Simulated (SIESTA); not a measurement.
Runs of SIESTA 5.4.2 on Ni3Pt. The structure is cubic, space group Pm-3m (No. 221). The conventional cell has a = 3.625 Å, b = 3.625 Å, c = 3.625 Å, α = 90.00°, β = 90.00°, γ = 90.00°. Pt (site symmetry m-3m) has 12 Ni at 2.56 Å as nearest neighbours. Ni (site symmetry 4/mmm) is surrounded by 4 Pt at 2.56 Å and 8 Ni at 2.56 Å. The cell comes from a database or a generator and needn't be the stable form of this composition.

| spin | gap on the mesh (eV) | pressure (GPa) | moment (μB) |
| --- | --- | --- | --- |
| collinear, zero start | none | -6.9 | (a) |
| collinear, antiferromagnetic start | none | -5.3 | 2.15 |
| collinear, fm_larger start | none | -5.3 | 2.15 |
| collinear, ferromagnetic start | none | -5.3 | 2.15 |

Alike in all rows: task single point; level PBEsol; potentials or basis PseudoDojo 0.4 standard (PBEsol files), DZP (energy shift 0.003 Ry; two zetas on semicore shells); cell as given; k mesh 7 × 7 × 7; smearing fermi-dirac 0.05 eV; grid cutoff 800 Ry; energy shift 0.003 Ry.

**Question.** Estimate the missing entries.

**Answer.** (a) 0.00.

Caveats: short orbitals over semicore shells can move pressures by several GPa; the basis of atomic orbitals isn't converged, which shifts pressures, moduli and gaps.

A k mesh can miss the band edges, and the runs leave out spin-orbit coupling on Pt.

A gap of «none» marks a metal or a gap under the smearing width.

Time and hardware: 4 timed runs behind this (PBEsol single point; inputs of 4 atoms) needed 1.9 to 6.1 min of wall time each, on one thread of Arm Neoverse V2. Launch command of the longest: `siesta < Ni3Pt.fdf > Ni3Pt.out 2>&1`. The hosts were shared with other jobs, which can slow a run.
